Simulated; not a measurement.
# Contact densities of SnP against volume

```xyz
2
Lattice="-1.9155 1.9155 2.9815 1.9155 -1.9155 2.9815 1.9155 1.9155 -2.9815" Properties=species:S:1:pos:R:3 pbc="T T T"
Sn    0.0000    0.0000    0.0000
P     0.0000    0.0000    2.5522
```

Atom numbers follow the list: Sn1, P2.

The cell is COD entry 4343767, as deposited and not checked against the literature; nothing was relaxed.

No spin–orbit coupling, which matters for the heavy atoms here.

The calculation used an electronic-structure code, DFT, PBEsol, all-electron PAW with datasets made for the crystal, scalar-relativistic.

The runs use a Γ-centred 13×13×13 k mesh, Fermi–Dirac smearing of 0.05 eV, cutoff 240 eV (chosen by the program for this cell), no spin polarisation.

The contact density is the mean electron density over the nuclear volume; its changes set Mössbauer isomer shifts. Changes below are taken from the unscaled cell, where it is 1.23451e+06 e/Å³ at Sn1, 15980.4 e/Å³ at P2.

Volumes at which the program chose other datasets or cutoffs are left out.

```
V/V(cell)  P (GPa)  Δρ(0) Sn1 (e/Å³)  Δρ(0) P2 (e/Å³)
   0.9900      0.8                 ?            -0.13
   1.0000      0.0              0.00             0.00
   1.0100     -0.8              0.96             0.13
   1.0200     -1.5                 ?                ?
   1.0400     -2.8              3.82             0.50
   1.0600     -4.0              5.71             0.74
```

(1) Fill in "Δρ(0) Sn1 (e/Å³)" for the row "1.0200".

(2) What belongs in the row "1.0200", column "Δρ(0) P2 (e/Å³)"?

(3) Fill in "Δρ(0) Sn1 (e/Å³)" for the row "0.9900".

The datasets are made afresh for each cell, so very small changes are uncertain.

Answers

(1) 1.91.

(2) 0.25.

(3) -0.96.

Time and hardware: 6 timed runs behind this (inputs of 2 atoms) took 17 to 26 s of wall time each (median 19 s), on one thread of Intel Xeon 6975P-C (Granite Rapids) or Intel Xeon Platinum 8488C (Sapphire Rapids). Launch command: `dft run input.yaml --threads 1 --pin off --max-ram 3072MiB --backend cpu --events-out ev --progress --plain --runs-dir out`. The hosts were shared, and the program was a development build.
